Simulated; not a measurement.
## LuSe: strain and displacement

```
Lu Se
1.0
     0.00000    2.78800    2.78800
     2.78800    0.00000    2.78800
     2.78800    2.78800    0.00000
Lu Se
1 1
Direct
  0.00000 0.00000 0.00000
  0.50000 0.50000 0.50000
```

Atoms are numbered in the order listed.

The cell is COD entry 1538176, as deposited and not checked against the literature; nothing was relaxed.

Spin–orbit coupling is left out, though it moves levels of the heavy atoms by tenths of an eV or more.

All numbers below come from DFT, PBE, PAW with the program's default frozen-core files, scalar-relativistic.

Numerical set-up: a Γ-centred 9×9×9 k mesh, Fermi–Dirac smearing of 0.02 eV, cutoff 420 eV, no spin polarisation.

The unchanged cell is at 3.01 GPa, so energy changes include a term −P ΔV where the volume moves.

In a metal, stresses and small energies carry noise from the k mesh.

x, y and z are the Cartesian axes of the cell as listed; fractional coordinates follow a strain, and an engineering shear is twice the off-diagonal strain component.

One change gave: energy change -3.6 meV/atom; stress change (xx, yy, zz, yz, xz, xy) -4.51, -4.51, -1.05, 0.00, 0.00, 0.00 GPa, compression positive. Which change was it?
A. z strained by -4 % at fixed volume
B. x and y strained by +2 %, z held
C. atom 2 (Se) moved by (0.0462, 0.0462, 0.0462) Å

B. For z strained by -4 % at fixed volume: energy change +39.1 meV/atom; stress change (xx, yy, zz, yz, xz, xy) -4.08, -4.08, 11.10, 0.00, 0.00, 0.00 GPa, compression positive. For atom 2 (Se) moved by (0.0462, 0.0462, 0.0462) Å: energy change +11.7 meV/atom; stress change (xx, yy, zz, yz, xz, xy) 0.28, 0.28, 0.28, -0.07, -0.07, -0.07 GPa, compression positive; change of the force on Se2 (-0.333, -0.333, -0.333) eV/Å.

What force constant does this one finite step give for Se2 along its displacement (all its periodic images move with it)?

k = −ΔF·u/|u|² = 7.21 eV/Å², so the force pulls the atom back.

Timing: 4 timed runs behind this (inputs of 2 atoms) took 6.7 to 33 s of wall time each, on one thread (processor not recorded). Launch command of the longest: `dft run input.yaml --threads 1 --pin off --max-ram 2048MiB --backend cpu --events-out ev --progress --plain --runs-dir out`. The program was a development build.
